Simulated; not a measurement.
Na$_{3}$ClO: two-dimensional strain map

Level of theory: DFT PBEsol, scalar-relativistic, plane waves, PAW. Settings: plane waves to 420 eV, k-mesh 6×6×6 (Γ-centred), Gaussian smearing 0.05 eV. No spin polarisation. Energies are free energies at this smearing, counted from the undisturbed cell; pressure is positive in compression.

The undisturbed cell (as given, not relaxed at this level; it stands at -0.5 GPa, and it needn't be the usual structure):

```
Na Cl O
1.0
     4.49600    0.00000    0.00000
     0.00000    4.49600    0.00000
     0.00000    0.00000    4.49600
Na Cl O
3 1 1
Cartesian
  2.2480 0.0000 0.0000
  0.0000 2.2480 0.0000
  0.0000 0.0000 2.2480
  2.2480 2.2480 2.2480
  0.0000 0.0000 0.0000
```

The cell is strained by p along both x and y and by q along z, fractional coordinates fixed. Points are written (p, q).

Energy above the undisturbed cell in meV/atom (a dash: not computed):

```csv
p \ q,-0.050,-0.025,0.000,0.025,0.050
-0.050,?,29.8,23.7,23.1,26.6
-0.025,18.1,7.6,4.0,?,11.2
0.000,9.6,1.5,0.0,?,11.2
0.025,13.8,7.7,?,13.7,23.0
0.050,27.9,23.7,25.9,33.0,43.9
```

Problem. Fill in the withheld energies.

Solution. (-0.050, -0.050): 42.8; (-0.025, 0.025): 5.6; (0.000, 0.025): 3.6; (0.025, 0.000): 8.2.

Timing: 25 of the runs behind this (PBEsol single point; inputs of 5 atoms) took 1.6 to 4.1 s of wall time each (median 3.1 s), on one thread (processor not recorded). The program was a development build.
